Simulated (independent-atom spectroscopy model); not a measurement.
HfTc: photoelectron survey

Material: HfTc, density 13.179 g/cm³ (from a cell in the Crystallography Open Database). Simulated survey. Each area is atoms × Dirac-Hartree-Slater cross section × dipole angular factor (unpolarised light) × TPP-2M mean free path, with flat transmission and tabulated elemental binding energies, so there are no chemical shifts. The TPP-2M gap parameter is set to 0, which shortens the paths if the solid is an insulator. Listed are full shells bound by more than 14 eV, with kinetic energy above 150 eV and area above 1 % of the strongest (a doublet is listed only if both partners pass the cuts on binding and kinetic energy, and then whole if its stronger partner passes 1 %); Auger lines and the 2s levels of N, O and F are left out, and shallow levels are bands in real solids.

Conditions: photon energy 1253.6 eV, 54.7° between source and analyser.

Peaks as binding energy (eV) (assignment, relative intensity): 14.2 (Hf 4f7/2, 67.3), 15.9 (Hf 4f5/2, 52.9), 29.9 (Hf 5p3/2, 8.5), 38.0 (Hf 5p1/2, 3.8), 39.9 (Tc 4p3/2, 12.5), 42.3 (Tc 4p1/2, 6.4), 64.2 (Hf 5s, 4.1), 69.5 (Tc 4s, 5.9), 211.5 (Hf 4d5/2, 100.0), 220.0 (Hf 4d3/2, 67.9), 253.9 (Tc 3d5/2, 83.5), 257.6 (Tc 3d3/2, 57.3), 380.7 (Hf 4p3/2, 46.1), 417.7 (Tc 3p3/2, 60.2), 438.2 (Hf 4p1/2, 17.5), 447.6 (Tc 3p1/2, 30.1), 538.0 (Hf 4s, 14.4), 544.0 (Tc 3s, 20.5).

Problem. How do the shares of the listed intensity compare with the atomic fractions?

Solution. Hf: 58.0 % of the intensity, 50.0 % of the atoms; Tc: 42.0 % of the intensity, 50.0 % of the atoms. Subshell cross sections and mean free paths differ from peak to peak.
